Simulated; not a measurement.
Crystal: NbB2.

```
Nb B
1.0
     3.08600    0.00000    0.00000
    -1.54300    2.67255    0.00000
     0.00000    0.00000    3.30600
Nb B
1 2
Direct
  0.00000 0.00000 0.00000
  0.66667 0.33333 0.50000
  0.33333 0.66667 0.50000
```

Program: an electronic-structure code. Alike in all runs: spin SOC, no magnetisation; cell as given. Hardware: 2 threads of Intel(R) Xeon(R) Platinum 8488C (Sapphire Rapids), on a shared host.

**Question.** Order these runs on this cell by their wall time, lowest first.
A. task density of states; level revPBE; potentials or basis built-in PAW; k mesh 10 × 10 × 8; cutoff (eV) 420; smearing gaussian 0.025 eV; mesh quality not flagged
B. task single point; level revPBE+D3(BJ); potentials or basis built-in PAW; k mesh 10 × 10 × 8; cutoff (eV) 420; smearing gaussian 0.05 eV; mesh quality not flagged
C. task electron localisation function; level HSE03; potentials or basis PseudoDojo stringent (PBE files); k mesh 5 × 5 × 4; cutoff (eV) 1116; smearing methfessel-paxton 0.1 eV; mesh quality coarse

**Answer.** B (2.8 s), A (7.1 s), C (43 s).

Caveats: some runs use coarse meshes.
